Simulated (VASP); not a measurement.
# LiHF2 in VASP: one cell, several levels of theory

LiHF2 (database structure) is computed at one geometry. Runs: PBE, r2SCAN. The results are then set beside those of the unnamed code for the same cell.

Program: VASP 6.6.1. PAW datasets, plane waves. Computed at 0 K without zero-point motion; spin polarisation is off.

## (1) Starting point

The cell comes from an earlier relaxation with r2SCAN+rVV10 in another program, then strained, with the atoms relaxed again.

Space group R-3m (No. 166), trigonal; conventional cell a = 2.935 Å, c = 13.093 Å, 8.14 Å³ an atom. Near Li stand 6 F at 1.99 Å; near H stand 2 F at 1.13 Å; near F stand 1 H at 1.13 Å.

Coordinates:

```cif
data_structure
_symmetry_space_group_name_H-M 'R-3m:H'
_symmetry_Int_Tables_number 166
_cell_length_a 2.9354
_cell_length_b 2.9354
_cell_length_c 13.0934
_cell_angle_alpha 90.000
_cell_angle_beta 90.000
_cell_angle_gamma 120.000
_cell_volume 97.71
loop_
_atom_site_label
_atom_site_type_symbol
_atom_site_symmetry_multiplicity
_atom_site_Wyckoff_symbol
_atom_site_fract_x
_atom_site_fract_y
_atom_site_fract_z
_atom_site_occupancy
Li1 Li 3 a 0.00000 0.00000 0.00000 1
H1 H 3 b 0.66667 0.33333 0.83333 1
F1 F 6 c 0.66667 0.33333 0.74673 1
```

## (2) Single point with PBE

INCAR reads:

```
ENCUT = 520.000000
SIGMA = 0.020000
EDIFF = 1.00e-07
GGA = PE
PREC = Accurate
IBRION = -1
ISIF = 2
ISMEAR = -1
NBANDS = 17
NELM = 120
NSW = 0
LASPH = .TRUE.
LCHARG = .FALSE.
LWAVE = .FALSE.
LREAL = .FALSE.
```

KPOINTS reads:

```
KPOINTS created by Atomic Simulation Environment
0
Gamma
10 10 10
0 0 0
```

KPOINTS_OPT reads:

```
special points
9
Reciprocal
0.0000000000 0.0000000000 0.0000000000 1
0.5000000000 0.5000000000 0.5000000000 1
0.8082027842 0.1917972158 0.5000000000 1
0.5000000000 -0.1917972158 0.1917972158 1
0.5000000000 0.0000000000 0.0000000000 1
0.3458986079 -0.3458986079 0.0000000000 1
0.6541013921 0.0000000000 0.3458986079 1
0.5000000000 0.0000000000 0.5000000000 1
0.3854170000 0.4479170000 0.4479170000 1
```

POSCAR reads:

```
Li H  F
 1.0000000000000000
     1.4677011469565828    0.8473776522687682    4.3644586948175181
    -1.4677011469565828    0.8473776522687682    4.3644586948175181
    -0.0000000000000000   -1.6947553045871482    4.3644586948078867
 Li  H   F
   1   1   2
Cartesian
  0.0000000000000000 -0.0000000000000000  0.0000000000000000
  0.0000000000000001 -0.0000000000248060  6.5466880422214597
 -0.0000000000000000 -0.0000000000205096  5.4127922681767231
  0.0000000000000001 -0.0000000000291023  7.6805838162661981
```

The run uses the recommended PBE PAW datasets (18 valence electrons a neutral cell).

On the command line:

```bash
$ mpirun -np 1 vasp_std
```

## (3) Single point with r2SCAN

INCAR reads:

```
ENCUT = 520.000000
SIGMA = 0.010000
EDIFF = 1.00e-07
ALGO = Normal
METAGGA = R2SCAN
PREC = Accurate
IBRION = -1
ISIF = 2
ISMEAR = 0
NBANDS = 17
NELM = 120
NSW = 0
LASPH = .TRUE.
LCHARG = .FALSE.
LWAVE = .FALSE.
LREAL = .FALSE.
```

KPOINTS is that of step 2.

KPOINTS_OPT is that of step 2.

POSCAR is that of step 2.

Q: Predict the outcome of this session. Wanted: for each run, gap; pressure; largest force; the unnamed code: gap; the unnamed code: pressure; the unnamed code: force.

**Answer**, as computed:

| level | gap (eV) | pressure (GPa) | largest force (eV/Å) | unnamed code: gap (eV) | unnamed code: pressure (GPa) | unnamed code: force (eV/Å) |
| --- | --- | --- | --- | --- | --- | --- |
| PBE | 8.44 | 4.55 | 0.177 | 8.46 | 4.81 | 0.112 |
| r2SCAN | 9.27 | 0.38 | 0.072 | 9.24 | 0.79 | 0.025 |

**Reading.** The gap runs from 8.44 eV (PBE) to 9.27 eV (r2SCAN). At this one volume the pressure spans 0.4 GPa (r2SCAN) to 4.6 GPa (PBE): PBE wants the largest cell and r2SCAN the smallest. Forces up to 0.18 eV/Å (PBE) show atoms off their equilibrium places at that level; the least is 0.072 eV/Å (r2SCAN). The two programs agree on the gap within 0.05 eV, far less than the spread between functionals. Each program uses its own PAW datasets and cutoff.

Wall times with 4 atoms in the input: PBE single point, 93 s; r2SCAN single point, 5.7 min. They ran on one MPI rank of Intel Xeon Platinum 8488C. Each time covers all that its run computed. The hosts were shared with other jobs, which can slow a run.
